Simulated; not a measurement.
The system is AgI.

```xyz
2
Lattice="0.0000 3.0845 3.0845 3.0845 0.0000 3.0845 3.0845 3.0845 0.0000" Properties=species:S:1:pos:R:3 pbc="T T T"
I     3.0845    3.0845    3.0845
Ag    0.0000    0.0000    0.0000
```

Measurements of this composition are mostly on another form, of space group No. 229.

Program: an electronic-structure code. Alike in all runs: task density of states; potentials or basis all-electron LAPW, scalar-relativistic; no spin polarisation; cell as given; k mesh 8 × 8 × 8; cutoff (eV) 196; smearing fermi-dirac 0.05 eV; basis error allowed 0.001 eV/atom.

Order these runs on this cell by their band gap on the k mesh, lowest first.
A. level PBEsol
B. level PBEsol+U; U Ag d U = 4 eV
C. level PBEsol+U; U Ag d U = 8 eV
D. level PBEsol+U; U Ag d U = 2 eV

A (0.63 eV), D (0.87 eV), B (1.04 eV), C (1.28 eV).

Caveats: spin-orbit coupling is left out, which moves the levels of the heavy elements; U is the effective U less J, on atomic orbitals that reach past the spheres (some runs).

A k mesh can miss the band edges.

Timing: 4 timed runs behind this (inputs of 2 atoms) took 9.1 to 12 s of wall time each, on one thread of Arm Neoverse V1. Launch command: `dft run input.yaml --threads 1 --pin off --max-ram 3072MiB --backend cpu --events-out ev --progress --plain --runs-dir out`. The hosts were shared, and the program was a development build.
